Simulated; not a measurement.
## Telling polymorphs of Li8ZrO6 apart by ⁹¹Zr

All values are calculated (DFT, PBE, plane waves and PAW, scalar-relativistic, 420 eV cutoff), not measured. Q(⁹¹Zr) = -176.0 mb, I = 5/2. The cells come from the Materials Project (computed, not necessarily observed phases), with the atoms as given. Calculated pressures reach 3 GPa in size and forces 0.5 eV/Å in them. Spin–orbit coupling is left out.

Q: A calculated ⁹¹Zr parameter set reads: |C_Q| = 34.3 MHz, η = 0.00. Which structure does it belong to?
A. P6_3cm, 30 atoms in the cell run; Zr site: 4 O at 1.99–2.01 Å
B. R-3, 15 atoms in the cell run; Zr site: 6 O at 2.12 Å

A: A. Li8ZrO6 in P6_3cm gives |C_Q| = 34.3 MHz, η = 0.00; there Zr has 4 O at 1.99–2.01 Å. Li8ZrO6 in R-3 gives |C_Q| = 10.6 MHz, η = 0.00; there Zr has 6 O at 2.12 Å.

Of two timed runs behind this (inputs of 15 to 30 atoms), the shorter took 14 s of wall time and the longer 24 s, on one thread of Arm Neoverse V1 or Intel Xeon 6975P-C (Granite Rapids). The hosts were shared, so the times are rough. The program was a development build.
